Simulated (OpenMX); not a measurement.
**SiRu: equation of state with PBE**

SiRu:

```
CELL_PARAMETERS angstrom
2.91612 0.00000 0.00000
0.00000 2.91612 0.00000
0.00000 0.00000 2.91612
ATOMIC_POSITIONS crystal
Ru 0.00000 0.00000 0.00000
Si 0.50000 0.50000 0.50000
```

The cell comes from a database or a generator and needn't be the stable form of this composition.

* Program: OpenMX 3.8.5
* Task: equation of state
* Functional: PBE
* Potentials or basis: OpenMX 2013 PBE set, Ru7.0-s3p2d2, Si7.0-s2p2d1, fixed grid of 35 × 35 × 35 points
* k mesh: 9 × 9 × 9
* Occupations: fermi-dirac, width 0.05 eV
* Spin: no spin polarisation

```yaml
Equilibrium_volume: 12.88 Å³/atom
Bulk_modulus: 251 GPa
Pressure_derivative_of_the_bulk_modulus: 4.3
```

Energy against volume, from the lowest point:
```tsv
volume (Å³/atom)	energy (meV/atom)
11.655	109.77
11.903	67.41
12.151	36.26
12.399	15.29
12.647	3.56
12.895	0.00
13.143	3.91
```

Caveat: volumes in these bases differ from converged ones by about 1 %, for some elements by several; the basis of atomic orbitals isn't converged, which shifts pressures, moduli and gaps.
